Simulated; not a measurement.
# NbMoW (Fmm2): notebook

One crystal, NbMoW, is run at these levels: LDA; tasks: single point, equation of state.

Everything below comes from runs of the program. Logs are shortened: lines on timing, memory, paths and dates and some standing lists are left out, and cuts for length are marked.

## (1) The crystal as given

It takes space group Fmm2 (No. 42, orthorhombic). Conventional cell: a = 3.209 Å, b = 4.546 Å, c = 13.616 Å, α = 90.00°, β = 90.00°, γ = 90.00°. W (site symmetry mm2) has 2 Mo at 2.70 Å and 4 W at 2.78 Å and 2 Nb at 2.82 Å as nearest neighbours. Mo (site symmetry mm2) has 2 W at 2.70 Å and 4 Mo at 2.78 Å and 2 Nb at 2.81 Å as nearest neighbours. Nb (site symmetry mm2) has 4 Nb at 2.78 Å and 2 Mo at 2.81 Å and 2 W at 2.82 Å as nearest neighbours.

The cell comes from a database or a generator and needn't be the stable form of this composition.

## (2) Single point, LDA, 15.56 Å³/atom (volume scaled by 0.94)

Input file input.yaml:

```yaml
crystal:
  lattice:
    - [0.0, 2.2267579572, 6.6691897178]
    - [1.571533547, 0.0, 6.6691897178]
    - [1.571533547, 2.2267579572, 0.0]
  atoms:
    - { symbol: W, position: [0.66307042, 0.66307042, 0.33692958] }
    - { symbol: Mo, position: [0.00325105, 0.00325105, 0.99674895] }
    - { symbol: Nb, position: [0.33367754, 0.33367754, 0.66632246] }
hamiltonian:
  xc: lda
  pseudopotentials: { kind: paw }
kpoints:
  mp_grid: { grid: [10, 10, 10] }
scf:
  occupations: { method: fermi_dirac, width: 0.05 }
output:
  forces: true
  stress: true
  eigenvalues: true
```

Potentials or basis: built-in PAW.

Run with:

```sh
dft run input.yaml --threads 2 --pin off --max-ram 5632MiB --backend cpu --events-out ev --progress --plain --runs-dir out
```

The log of the run:

```text
Warning: RAYON_NUM_THREADS=2 ignored (pool sized by the plan → 2); use --threads N
basis.fft_grid_basis auto: the FFT boxes are laid along the combinations [[1, -1, 0], [0, 1, 0], [0, 0, 1]] of the cell's own vectors, 2.725, 6.852 and 2.725 Å long. The dense box has 20×48×20 points. Along the cell's own vectors, as sized, it would have 48×48×20, 2.40 times as many. basis.fft_grid_basis: typed keeps the cell's own vectors: state it where this run's energies or levels are differenced outside the engine with another run's, or held beside a run that keeps those vectors.
Engine: dft, aarch64-unknown-linux-gnu
Pseudopotentials: kind: paw
Pseudopotential: W, paw, valence charge 14, recommended cutoff 420 eV (normal), W.paw
Pseudopotential: Mo, paw, valence charge 14, recommended cutoff 420 eV (normal), Mo.paw
Pseudopotential: Nb, paw, valence charge 13, recommended cutoff 420 eV (normal), Nb.paw
Functional definition: SPW92
  exchange = slater_x
  correlation = pw_c
Crystal: 3 atoms, lattice volume = 46.677 Å³
Basis set: ecut = 420 eV, 933 PW (Γ), FFT grids on a1−a2, a2, a3
Bands: 25, of which v1, the nominal top of the filled ones, is band 21 counted from 1 (20 counted from 0)
Symmetry: 4 space group operations
Space group: Fmm2 (ITA 42), of the structure as read, at distance tolerance 3.6e-5 Å
k-points: 171 of 1000 (time reversal used)
Non-local potential: W, projectors of the file, l = 0: 3, l = 1: 2, l = 2: 2, l = 3: 1
Non-local potential: Mo, projectors of the file, l = 0: 3, l = 1: 2, l = 2: 2, l = 3: 1
Non-local potential: Nb, projectors of the file, l = 0: 3, l = 1: 2, l = 2: 2, l = 3: 1
PAW form: soft (Blöchl's): semilocal exchange-correlation on the pseudo side does not see the compensation charge
PAW frozen core: W, regenerated for the run's functional, and the local potential with it (the file was generated under x = pbe(κ = 0.804, μ = 0.2195149727645171), c = pbe(β = 0.06672455060314922))
PAW frozen core: Mo, regenerated for the run's functional, and the local potential with it (the file was generated under x = pbe(κ = 0.804, μ = 0.2195149727645171), c = pbe(β = 0.06672455060314922))
PAW frozen core: Nb, regenerated for the run's functional, and the local potential with it (the file was generated under x = pbe(κ = 0.804, μ = 0.2195149727645171), c = pbe(β = 0.06672455060314922))
PAW one-centre angular grid: W, 590 points (default); XC on 64 Gauss nodes
PAW one-centre angular grid: Mo, 590 points (default); XC on 64 Gauss nodes
PAW one-centre angular grid: Nb, 590 points (default); XC on 64 Gauss nodes
Initial density: superposition of atomic densities (neutral atoms: chi_scale 0, normalization atom), corrected by the library's trained network
Initial wavefunctions: pseudopotential atomic-orbital guess
Functional: x = slater, c = lda
SCF iter   1: F=—  HF=-19415.533628 eV  |F-HF|=—  |Δ(HF+E_count)|=         —  Δρ=1.03e-2  dr2=1.67e-1  ethr=1.77e-3  ⟨swp⟩=5.1  Hψ=18106  notcnv=0
preconditioner: auto → Kerker (q_TF=auto, 2.670 Å⁻¹)  [metal: Δε(μ)=0.016 eV  Ē_g=4.777 eV  σ=0.050 eV  W_gap=0.08  n_scr=12 (ndim 8)  ℏωp=22.4 eV  f_vac=0.000  D(μ)=1.17/eV (n_scr^D=4)]
SCF iter   2: F=—  HF=-19415.522784 eV  |F-HF|=—  |Δ(HF+E_count)|=   1.08e-2  Δρ=5.45e-3  dr2=4.96e-2  ethr=4.07e-4  ⟨swp⟩=1.0  Hψ=5644  notcnv=0
SCF iter   3: F=—  HF=-19415.518147 eV  |F-HF|=—  |Δ(HF+E_count)|=   4.64e-3  Δρ=6.13e-4  dr2=4.42e-4  ethr=1.21e-4  ⟨swp⟩=1.6  Hψ=4515  notcnv=0  defer=2
SCF iter   4: F=—  HF=-19415.517996 eV  |F-HF|=—  |Δ(HF+E_count)|=   1.52e-4  Δρ=1.47e-4  dr2=5.00e-5  ethr=1.08e-6  ⟨swp⟩=2.0  Hψ=5597  notcnv=0  defer=2
SCF iter   5: F=—  HF=-19415.517989 eV  |F-HF|=—  |Δ(HF+E_count)|=   6.95e-6  Δρ=3.98e-5  dr2=1.17e-6  ethr=1.22e-7  ⟨swp⟩=2.0  Hψ=5286  notcnv=0  defer=11
SCF iter   6: F=-19415.517989 eV  HF=-19415.517989 eV  |F-HF|=1.03e-8  |Δ(HF+E_count)|=   1.91e-7  Δρ=6.34e-6  dr2=1.86e-8  ethr=2.44e-10  ⟨swp⟩=6.1  Hψ=18375  notcnv=0
SCF 1 converged in 6 iterations: F = -19415.517989 eV  dr2 = 1.86e-8
SCF converged after 6 iterations
Free energy (F): -19415.517989 eV
Harris-Foulkes:  -19415.517989 eV  (|F-HF|=1.03e-8)
Internal energy: -19415.507423 eV  (E = F + TS)
E sigma→0 (E₀):  -19415.512706 eV
Entropy (-TS):   -0.010565 eV (-3.522 meV/atom)
Fermi energy:    21.286264 eV
--- Per-component energies (eV) ---
  E_band       = -165.052167
  E_kinetic    = 1294.800801
  E_local      = -2018.959511  (includes V_loc(G=0)·N_el)
  E_nonlocal   = 279.541647
  E_hartree    = 676.562882
  E_xc         = -624.811926
  E_vxc        = -684.049023  (∫ρ·V_xc dr)
  E_paw        = -14364.836142  (= ΣΔE_a)
  E_vpaw       = -389.511952  (= ΣTr[D̂ρ^β])
  E_aug_tail   = -0.000027  (compensation charges beyond the density's cutoff)
  E_ewald      = -4658.986810
  E_core_change = 1.181663  (= ΣΔE_core)
  E_smearing   = -0.010565  (= −TS)
  E_closure    = 0.000000  (closes the sum)
  Σ components = -19415.517989   (vs F -19415.517989, Δ=0.00e0)
--- Forces (eV/Å), atoms counted from 1 ---
  atom   1  W      0.00000000     0.00000000     0.31815887
  atom   2  Mo     0.00000000     0.00000000    -0.34050283
  atom   3  Nb     0.00000000     0.00000000     0.02229591
  max |Σ_I F_I| component: 4.80e-5 eV/Å
--- Stress (GPa, compression-positive) ---
        3.972221       0.000000       0.000000
        0.000000       3.995278       0.000000
        0.000000       0.000000       4.202068
  P = ⅓ Tr σ = 4.0565 GPa (40.565 kbar)
--- Band table (eV; the first three rows and the last of 171) ---
  k-point 0: bands = ["-52.2904", "-39.3312", "-32.8657", "-16.6819", "-16.1756", "-15.9306", "-13.4993", "-13.0152", "-12.7990", "-9.0551", "-8.3248", "-8.0300", "13.3651", "16.0274", "16.9393", "18.4057", "19.1882", "20.5040", "20.6063", "20.7828", "20.8041", "21.2764", "23.2253", "23.3763", "23.7779"]
  k-point 1: bands = ["-52.2834", "-39.3182", "-32.8452", "-16.6685", "-16.2376", "-15.9781", "-13.4839", "-13.0762", "-12.8464", "-9.0397", "-8.4200", "-8.0979", "13.7353", "16.3567", "17.2608", "18.4539", "19.2360", "20.1178", "20.4495", "20.5860", "20.7893", "21.0747", "23.0297", "23.2192", "23.6787"]
  k-point 2: bands = ["-52.2649", "-39.2838", "-32.7913", "-16.6337", "-16.4573", "-16.0367", "-13.4487", "-13.2996", "-12.8985", "-8.9982", "-8.7610", "-8.1694", "14.7029", "17.0352", "17.7770", "18.5007", "19.1929", "19.5671", "19.8713", "20.2605", "20.3798", "22.0607", "22.7644", "23.0720", "23.5769"]
  k-point 170: bands = ["-52.2904", "-39.3313", "-32.8656", "-16.6894", "-16.1758", "-15.9306", "-13.4799", "-13.0147", "-12.7990", "-9.0724", "-8.3255", "-8.0300", "13.9066", "15.6499", "16.3728", "18.2135", "19.7522", "20.2785", "20.3893", "20.5346", "21.2346", "22.5169", "22.7460", "23.3475", "23.3932"]
```

It took 10 s on 2 threads of Arm Neoverse V1, shared host; peak memory 0.48 GiB.

What came out:

- Free energy: -19415.5180 eV
- Pressure: 4.1 GPa
- Largest force: 0.341 eV/Å
- Band gap on the k mesh: none (metal or under the smearing width)

Caveat: the PAW data sets come from PBE, with cores solved anew for the run's functional, which leaves a small shift of forces and pressure.

## (3) Single point, LDA, 15.89 Å³/atom (volume scaled by 0.96)

input.yaml, as its differences from that of step 2:

```diff
@@ -2,5 +2,5 @@
   lattice:
-    - [0.0, 2.2267579572, 6.6691897178]
-    - [1.571533547, 0.0, 6.6691897178]
-    - [1.571533547, 2.2267579572, 0.0]
+    - [0.0, 2.242439868, 6.71615739]
+    - [1.5826010493, 0.0, 6.71615739]
+    - [1.5826010493, 2.242439868, 0.0]
   atoms:
@@ -20 +20,5 @@
   eigenvalues: true
+  write_density: true
+  write_potential: true
+  elf: true
+  volumetric_format: npy
```

Potentials or basis: built-in PAW.

Run with:

```sh
dft run input.yaml --threads 2 --pin off --max-ram 5632MiB --backend cpu --events-out ev --progress --plain --runs-dir out
```

Wall time 15 s (2 threads of Arm Neoverse V1, shared host); peak memory 0.5 GiB.

It converged, with:

```yaml
Free_energy: -19415.5247 eV
Pressure: -1.8 GPa
Largest_force: 0.255 eV/Å
Band_gap_on_the_k_mesh: none (metal or under the smearing width)
```

Caveat: the PAW data sets come from PBE, with cores solved anew for the run's functional, which leaves a small shift of forces and pressure.

## (4) Single point, LDA, 16.22 Å³/atom (volume scaled by 0.98)

input.yaml, as its differences from that of step 3:

```diff
@@ -2,5 +2,5 @@
   lattice:
-    - [0.0, 2.242439868, 6.71615739]
-    - [1.5826010493, 0.0, 6.71615739]
-    - [1.5826010493, 2.242439868, 0.0]
+    - [0.0, 2.2579054592, 6.7624771805]
+    - [1.5935158842, 0.0, 6.7624771805]
+    - [1.5935158842, 2.2579054592, 0.0]
   atoms:
@@ -20,5 +20 @@
   eigenvalues: true
-  write_density: true
-  write_potential: true
-  elf: true
-  volumetric_format: npy
```

Run with:

```sh
dft run input.yaml --threads 2 --pin off --max-ram 5632MiB --backend cpu --events-out ev --progress --plain --runs-dir out
```

Run time: 10 s. Hardware: 2 threads of Arm Neoverse V1, shared host; peak memory 0.49 GiB.

Results (log left out):

```
Free energy            : -19415.4970 eV
Pressure               : -7.0 GPa
Largest force          : 0.192 eV/Å
Band gap on the k mesh : none (metal or under the smearing width)
```

Caveat: the PAW data sets come from PBE, with cores solved anew for the run's functional, which leaves a small shift of forces and pressure.

## (5) Single point, LDA, 16.55 Å³/atom

input.yaml, as its differences from that of step 4:

```diff
@@ -2,5 +2,5 @@
   lattice:
-    - [0.0, 2.2579054592, 6.7624771805]
-    - [1.5935158842, 0.0, 6.7624771805]
-    - [1.5935158842, 2.2579054592, 0.0]
+    - [0.0, 2.27316204, 6.80817098]
+    - [1.60428321, 0.0, 6.80817098]
+    - [1.60428321, 2.27316204, 0.0]
   atoms:
@@ -20 +20,5 @@
   eigenvalues: true
+  write_density: true
+  write_potential: true
+  elf: true
+  volumetric_format: npy
```

Run with:

```sh
dft run input.yaml --threads 2 --pin off --max-ram 5632MiB --backend cpu --events-out ev --progress --plain --runs-dir out
```

Run time: 15 s. Hardware: 2 threads of Arm Neoverse V1, shared host; peak memory 0.5 GiB.

It converged, with:

| Property | Result |
| --- | --- |
| Free energy | -19415.4385 eV |
| Pressure | -11.8 GPa |
| Largest force | 0.136 eV/Å |
| Band gap on the k mesh | none (metal or under the smearing width) |

Caveat: the PAW data sets come from PBE, with cores solved anew for the run's functional, which leaves a small shift of forces and pressure.

## (6) Single point, LDA, 16.88 Å³/atom (volume scaled by 1.02)

input.yaml, as its differences from that of step 5:

```diff
@@ -2,5 +2,5 @@
   lattice:
-    - [0.0, 2.27316204, 6.80817098]
-    - [1.60428321, 0.0, 6.80817098]
-    - [1.60428321, 2.27316204, 0.0]
+    - [0.0, 2.288216532, 6.853259519]
+    - [1.6149079118, 0.0, 6.853259519]
+    - [1.6149079118, 2.288216532, 0.0]
   atoms:
```

Potentials or basis: built-in PAW.

Run with:

```sh
dft run input.yaml --threads 2 --pin off --max-ram 5632MiB --backend cpu --events-out ev --progress --plain --runs-dir out
```

Run time: 15 s. Hardware: 2 threads of Arm Neoverse V1, shared host; peak memory 0.5 GiB.

Results (log left out):

```yaml
Free_energy: -19415.3523 eV
Pressure: -16.0 GPa
Largest_force: 0.083 eV/Å
Band_gap_on_the_k_mesh: none (metal or under the smearing width)
```

Caveat: the PAW data sets come from PBE, with cores solved anew for the run's functional, which leaves a small shift of forces and pressure.

## (7) Single point, LDA, 17.21 Å³/atom (volume scaled by 1.04)

input.yaml, as its differences from that of step 6:

```diff
@@ -2,5 +2,5 @@
   lattice:
-    - [0.0, 2.288216532, 6.853259519]
-    - [1.6149079118, 0.0, 6.853259519]
-    - [1.6149079118, 2.288216532, 0.0]
+    - [0.0, 2.3030754972, 6.8977624512]
+    - [1.6253946206, 0.0, 6.8977624512]
+    - [1.6253946206, 2.3030754972, 0.0]
   atoms:
```

Run with:

```sh
dft run input.yaml --threads 2 --pin off --max-ram 5632MiB --backend cpu --events-out ev --progress --plain --runs-dir out
```

Wall time 15 s (2 threads of Arm Neoverse V1, shared host); peak memory 0.51 GiB.

Results (log left out):

| Quantity | Value |
| --- | --- |
| Free energy | -19415.2412 eV |
| Pressure | -19.8 GPa |
| Largest force | 0.062 eV/Å |
| Band gap on the k mesh | none (metal or under the smearing width) |

Caveat: the PAW data sets come from PBE, with cores solved anew for the run's functional, which leaves a small shift of forces and pressure.

## (8) Single point, LDA, 17.55 Å³/atom (volume scaled by 1.06)

input.yaml, as its differences from that of step 7:

```diff
@@ -2,5 +2,5 @@
   lattice:
-    - [0.0, 2.3030754972, 6.8977624512]
-    - [1.6253946206, 0.0, 6.8977624512]
-    - [1.6253946206, 2.3030754972, 0.0]
+    - [0.0, 2.3177451634, 6.9416984285]
+    - [1.6357477317, 0.0, 6.9416984285]
+    - [1.6357477317, 2.3177451634, 0.0]
   atoms:
```

Run with:

```sh
dft run input.yaml --threads 2 --pin off --max-ram 5632MiB --backend cpu --events-out ev --progress --plain --runs-dir out
```

Run time: 16 s. Hardware: 2 threads of Arm Neoverse V1, shared host; peak memory 0.51 GiB.

The run converged. Its results:

| Item | Value |
| --- | --- |
| Free energy | -19415.1078 eV |
| Pressure | -23.2 GPa |
| Largest force | 0.087 eV/Å |
| Band gap on the k mesh | none (metal or under the smearing width) |

Caveat: the PAW data sets come from PBE, with cores solved anew for the run's functional, which leaves a small shift of forces and pressure.

## (9) Equation of state, LDA

Potentials or basis: built-in PAW.

This step only gathers the single runs of the series.

Results:

```yaml
Equilibrium_volume: 15.78 Å³/atom
Bulk_modulus_at_fixed_shape_and_positions: 273 GPa
Pressure_derivative_of_the_bulk_modulus: 4.1
```

Energy against volume, from the lowest point:
```csv
volume (Å³/atom),energy (meV/atom)
15.559,2.23
15.890,0.00
16.221,9.22
16.552,28.71
16.883,57.45
17.214,94.49
17.545,138.98
```

Caveat: the cell was scaled at fixed shape and fractional positions, which overstates the stiffness of a crystal with free parameters, most of all of layers and chains.
